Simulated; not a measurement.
Runs of the program on Tc. It takes space group P6_3/mmc (No. 194, hexagonal). The conventional cell has a = 2.739 Å, b = 2.739 Å, c = 8.770 Å, α = 90.00°, β = 90.00°, γ = 120.00°. Around Tc (site symmetry -6m2) lie 12 Tc at 2.70 to 2.74 Å. Around Tc (site symmetry -3m) lie 12 Tc at 2.70 to 2.74 Å.

| level | pressure (GPa) |
| --- | --- |
| PBE | (a) |
| PBEsol | -5.3 |
| LDA | -10.6 |
| r2SCAN | -0.8 |

Alike in all rows: task band structure; potentials or basis all-electron LAPW, scalar-relativistic; no spin polarisation; cell as given; k mesh 11 × 11 × 3; cutoff (eV) 243; smearing fermi-dirac 0.05 eV; basis error allowed 0.002 eV/atom.

Question: Estimate the missing entries.

Answer: (a) 4.3.

Timing: 4 timed runs behind this (inputs of 4 atoms) took 63 to 72 s of wall time each, on 2 threads of Intel Xeon at 2.5 GHz (Skylake/Cascade Lake). The hosts were shared, and the program was a development build.
